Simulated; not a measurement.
The system is ZrTiN2.

```
Zr Ti N
1.0
     1.57391    0.90870    5.11815
    -1.57391    0.90870    5.11815
     0.00000   -1.81740    5.11815
Zr Ti N
1 1 2
Cartesian
  0.0000 0.0000 7.6772
  0.0000 0.0000 0.0000
  0.0000 0.0000 3.9357
  0.0000 0.0000 11.4187
```

The cell comes from a database or a generator and needn't be the stable form of this composition.

| Property | Result |
| --- | --- |
| Program | unnamed code |
| Task | relaxation of cell and atoms |
| Functional | PBEsol |
| Potentials or basis | built-in PAW |
| Cutoff | 420 eV (not typed: the program's choice for these potentials) |
| k mesh | 10 × 10 × 10 |
| Occupations | fermi-dirac, width 0.05 eV |
| Spin | no spin polarisation |
| Hubbard terms | Ti d U = 5 eV, Zr d U = 5 eV |

At the start: volume 10.98 Å³/atom.

Q: Where does the relaxation end?

A: It ends after 8 steps and the volume is 10.84 Å³/atom (-1.2 %); space group R-3m (No. 166, to 0.05 Å).

Step by step:
```tsv
step	energy change (eV)	largest force (eV/Å)	volume (Å³)
1	0.0000	0.2236	43.92
2	-0.0106	0.0092	43.14
3	-0.0111	0.0413	43.33
4	-0.0112	0.0139	43.36
5	-0.0111	0.0004	43.38
6	-0.0098	0.0003	43.38
7	-0.0098	0.0001	43.37
8	-0.0098	0.0001	43.37
```

Final structure:
```xyz
4
Lattice="1.5685 0.9055 5.0896 -1.5685 0.9055 5.0896 0.0000 -1.8111 5.0896" Properties=species:S:1:pos:R:3 pbc="T T T"
Zr    0.0000    0.0000    7.6344
Ti    0.0000    0.0000    0.0000
N     0.0000    0.0000    3.8975
N     0.0000    0.0000   11.3713
```

Caveat: the plane-wave basis is chosen anew once the cell has moved, so the energies of steps on either side of that aren't comparable; the pressure holds a Pulay correction of +0.4 GPa for the finite cutoff; U without spin polarisation on a metal has little footing; the PAW data sets come from PBE, with cores solved anew for the run's functional, which leaves a small shift of forces and pressure.

Time and hardware: the PBEsol+U cell relaxation behind this (4 atoms in its input) took 45 s of wall time on 2 threads of Arm Neoverse V1, with a peak memory of 0.52 GiB. Command: `dft run input.yaml --threads 2 --pin off --max-ram 5632MiB --backend cpu --events-out ev --progress --plain --runs-dir out`. The host was shared, so the time is rough. The program was a development build.
